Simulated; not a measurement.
Runs of the program on TaSeS. It takes space group P3m1 (No. 156, trigonal). Conventional cell: a = 3.433 Å, b = 3.433 Å, c = 6.400 Å, α = 90.00°, β = 90.00°, γ = 120.00°. Around Ta (site symmetry 3m) lie 3 S at 2.49 Å and 3 Se at 2.62 Å. Around Se (site symmetry 3m) lie 3 Ta at 2.62 Å. Around S (site symmetry 3m) lie 3 Ta at 2.49 Å. The cell comes from a database or a generator and needn't be the stable form of this composition.

| task | level | U | cell | k mesh | cutoff (eV) | points for each segment of the path | hubbard projectors | double counting | gap on the mesh (eV) | pressure (GPa) | V0 of scaled cells (Å³/atom) | relaxed volume (Å³/atom) | B0 (GPa) | largest force (eV/Å) |
| --- | --- | --- | --- | --- | --- | --- | --- | --- | --- | --- | --- | --- | --- | --- |
| band structure | PBEsol+U | Ta d U = 1 eV | as given | 9 × 9 × 4 | 420 | 14 | ortho-atomic (the default) | fll (the default) | none | -4.0 | - | - | - | 0.41 |
| band structure | PBEsol+U | Ta d U = 2 eV | as given | 9 × 9 × 4 | 420 | 14 | ortho-atomic (the default) | fll (the default) | none | -3.5 | - | - | - | 0.39 |
| band structure | PBEsol+U | Ta d U = 4 eV | as given | 9 × 9 × 4 | 420 | 14 | ortho-atomic (the default) | fll (the default) | none | -2.6 | - | - | - | 0.36 |
| band structure | PBEsol+U | Ta d U = 8 eV | as given | 9 × 9 × 4 | 420 | 14 | ortho-atomic (the default) | fll (the default) | none | 0.2 | - | - | - | (b) |
| band structure | HSE06 | - | as given | 6 × 6 × 4 | 420 | 4 | - | - | none | - | - | - | - | 0.65 |
| relaxation of cell and atoms | PBEsol | - | relaxed | 9 × 9 × 4 | 420 | - | - | - | none | 0.0 | - | 20.06 | - | - |
| equation of state | r2SCAN | - | as given | 9 × 9 × 4 | 500 | - | - | - | - | - | 21.44 | - | 120 | - |
| band structure | r2SCAN | - | as given | 9 × 9 × 4 | 500 | 14 | - | - | none | -1.8 | - | - | - | 0.49 |
| relaxation of cell and atoms | PBEsol+D3(BJ)+ATM | - | relaxed | 9 × 9 × 4 | 420 | - | - | - | none | 0.0 | - | 18.61 | - | - |
| equation of state | PBEsol | - | as given | 9 × 9 × 4 | 420 | - | - | - | - | - | 20.94 | - | 121 | - |
| relaxation of cell and atoms | PBEsol+D3(BJ) | - | relaxed | 9 × 9 × 4 | 420 | - | - | - | none | 0.0 | - | 18.44 | - | - |
| band structure | PBEsol+U | Ta d U = 3 eV | as given | 9 × 9 × 4 | 420 | 14 | ortho-atomic (the default) | fll (the default) | none | (a) | - | - | - | 0.38 |

Alike in all rows: potentials or basis built-in PAW; no spin polarisation; smearing fermi-dirac 0.05 eV.

Fill in the values left out.

(a) -3.1; (b) 0.33.

Caveats: the PAW data sets come from PBE, with cores solved anew for the run's functional, which leaves a small shift of forces and pressure; this functional lacks dispersion, which binds the layers, so the pressure and a relaxed spacing across them are unreliable (some runs); U without spin polarisation on a metal has little footing (some runs); the plane-wave basis is chosen anew once the cell has moved, so the energies of steps on either side of that aren't comparable (some runs); the cell was scaled at fixed shape and fractional positions, which overstates the stiffness of a crystal with free parameters, most of all of layers and chains (some runs); the volume moved by over 15 % (some runs).

A k mesh can miss the band edges, and the runs leave out spin-orbit coupling on Se, Ta.

A gap of «none» marks a metal or a gap under the smearing width.

Not every run made on this cell is shown here.

Run times: 12 timed runs behind this (inputs of 3 atoms) took 23 to 89 s of wall time each (median 30 s), on 1 to 2 threads of various AMD EPYC and Intel Xeon processors, plus one NVIDIA H100 GPU for one of the runs. For example: PBEsol+U band structure (5 runs), 23 to 29 s each on 2 threads; r2SCAN band structure, 26 s on 2 threads; PBEsol equation of state, 30 s on one thread; PBEsol+D3(BJ) cell relaxation, 58 s on 2 threads; HSE06 band structure, 73 s on one NVIDIA H100 GPU, with 2 threads; r2SCAN equation of state, 89 s on 2 threads. Each time covers all that its run computed. The hosts were shared, and the program was a development build.
